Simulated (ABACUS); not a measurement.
Input of an ABACUS 3.10.1 run:

The input INPUT:

```
INPUT_PARAMETERS
suffix              AlAs
calculation         scf
basis_type          lcao
pseudo_dir          ./
orbital_dir         ./
latname             fcc
symmetry            0
dft_functional      pbe
ecutwfc             105
pseudo_rcut         10
nspin               4
nbands              46
ks_solver           genelpa
smearing_method     fd
smearing_sigma      0.00367493
scf_thr             1e-07
scf_nmax            100
mixing_type         broyden
mixing_beta         0.4
cal_force           1
cal_stress          1
noncolin            0
lspinorb            1
out_mul             1
out_chg             1
```

STRU

```
ATOMIC_SPECIES
As 74.9216 As.upf
Al 26.9815 Al.upf

NUMERICAL_ORBITAL
As_confined-atom_7au_3s3p2d.orb
Al_confined-atom_8au_2s2p1d.orb

LATTICE_CONSTANT
10.6973616463

ATOMIC_POSITIONS
Direct

As
0.0
1
0.2500000000 0.2500000000 0.2500000000 1 1 1

Al
0.0
1
0.0000000000 0.0000000000 0.0000000000 1 1 1
```

File KPT:

```
K_POINTS
0
Gamma
5 5 5 0 0 0
```

Potentials or basis: PseudoDojo NC FR 0.4 PBE stringent, DZP LCAO (the cutoffs set its grid).

Run with:

```sh
$ OMP_NUM_THREADS=1 mpirun -np 4 abacus > log
```

Question: Estimate the band gap on the k mesh.

Answer: 1.57 eV, indirect (least direct gap 2.10 eV).

Question: What does it give for the pressure?

Answer: 3.4 GPa.

Question: What does it give for the Mulliken charges?

Answer: As +0.43; Al -0.43 e.

Caveat: the atomic orbitals were generated for these runs and aren't a published set; an odd mesh through Γ misses points on the zone boundary, where band edges often lie; the basis of atomic orbitals isn't converged, which shifts pressures, moduli and gaps. As with any semilocal functional, this PBE gap is likely too small.

Timing: the PBE band structure with spin-orbit coupling behind this (2 atoms in its input) took 24 s of wall time on 4 MPI ranks of Intel Xeon Platinum 8488C (Sapphire Rapids). The host was shared with other jobs.
